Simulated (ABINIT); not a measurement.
Runs of ABINIT 10.8.3 (patched build) on MgTe. It takes space group Fm-3m (No. 225, cubic). Conventional cell: a = 5.945 Å, b = 5.945 Å, c = 5.945 Å, α = 90.00°, β = 90.00°, γ = 90.00°. Te (site symmetry m-3m) is surrounded by 6 Mg at 2.97 Å. Mg (site symmetry m-3m) is surrounded by 6 Te at 2.97 Å. The cell comes from a database or a generator and needn't be the stable form of this composition.

```csv
task,level,potentials or basis,cutoff (eV),fine-grid cutoff,gap on the mesh (eV),pressure (GPa),V0 of scaled cells (Å³/atom),B0 (GPa)
equation of state,PBEsol,JTH PAW PBE v2.0,517,1034.03 eV,-,-,(b),51
band structure,TB-mBJ,JTH PAW LDA v2.0,626,1224.51 eV,1.21,-,-,-
band structure,PBEsol,JTH PAW PBE v2.0,517,1034.03 eV,0.39,(a),-,-
band structure,r2SCAN,JTH PAW PBE v2.0,626,1224.51 eV,0.95,0.2,-,-
band structure,LDA,JTH PAW LDA v2.0,517,1034.03 eV,(c),-2.5,-,-
equation of state,LDA,JTH PAW LDA v2.0,517,1034.03 eV,-,-,25.03,59
```

Alike in all rows: no spin polarisation; cell as given; k mesh 8 × 8 × 8; smearing fermi-dirac 0.05 eV.

Question: Estimate the missing entries.

Answer: (a) -1.1; (b) 25.75; (c) 0.32.

Caveats: the PAW data sets were made with another functional, which shifts forces and pressure a little (some runs); spin-orbit coupling is left out, which moves the levels of the heavy elements (some runs); pressures at fixed basis lie under the slope of the energies (some runs); the constant c of TB-mBJ comes from the pseudo density here, which moves gaps by up to 0.3 eV between sets of potentials (some runs).

A k mesh can miss the band edges, and the runs leave out spin-orbit coupling on Te.

Wall time of the runs with 2 atoms in the input: LDA band structure, 45 s; PBEsol band structure, 51 s; LDA equation of state, 61 s; PBEsol equation of state, 88 s; r2SCAN band structure, 4.3 min; TB-mBJ band structure, 6.8 min. They ran on one thread of Arm Neoverse V2. Launch command: `abinit run.abi > log 2>&1`. This isn't a like-for-like benchmark. The hosts were shared, so the times are rough.
